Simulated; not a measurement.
## Energy ranking of GaSb structures

Computed with DFT r2SCAN, scalar-relativistic, plane waves, PAW. All cells share a 500 eV cutoff and Γ-centred k meshes spaced at most 0.3 Å⁻¹ (0.19 for metals, 2π included).

All energies are static (0 K, no zero-point motion). Larger cells and other orderings weren't all tried, so the list isn't exhaustive. The k mesh leaves about 4 meV/atom of noise in metals. Spin–orbit coupling is left out. No run is spin-polarised.

| # | started from | space group | atoms | V (Å³/atom) | ΔE (meV/atom) | gap on mesh (eV) |
| --- | --- | --- | --- | --- | --- | --- |
| 1 | database cell | F-43m (No. 216) | 2 | 28.8 | 0 | 0.41 |
| 2 | database cell | P6_3mc (No. 186) | 4 | 28.8 | 12 | 0.40 |
| 3 | database cell | I-4m2 (No. 119) | 2 | 23.5 | 305 | 0.00 |

The lowest structure: Space group F-43m (No. 216), cubic, a = 6.132 Å. Ga is coordinated by 4 Sb at 2.66 Å; around Sb lie 4 Ga at 2.66 Å. Its energy against the elements is -0.235 eV/atom. Formation energies are uncorrected and refer to the lowest elemental structures computed at the same level.

```
Ga Sb
1.0
     0.00000    3.06615    3.06615
     3.06615    0.00000    3.06615
     3.06615    3.06615    0.00000
Ga Sb
1 1
Cartesian
  0.0000 0.0000 0.0000
  4.5992 4.5992 4.5992
```

The second: Space group P6_3mc (No. 186), hexagonal, a = 4.321 Å, c = 7.130 Å. Around Ga lie 4 Sb at 2.65–2.67 Å; Sb has 4 Ga at 2.65–2.67 Å.

(1) At what pressure would number 3, the only denser structure, take over if both were incompressible?

## Answers

(1) ΔE/ΔV is 305 meV/atom over 28.83 − 23.47 Å³/atom, about 9.1 GPa. This crude estimate ignores compression.

Run times: 10 of the runs behind this (inputs of 2 to 4 atoms) needed 6.4 s to 11 min of wall time each (median 95 s), on 1 to 8 threads of various Arm Neoverse and Intel Xeon processors (where recorded). Launch command of the longest: `dft run input.yaml --threads 1 --pin off --max-ram 2560MiB --backend cpu --events-out ev --progress --plain --runs-dir out`. Some hosts were shared, and the program was a development build.
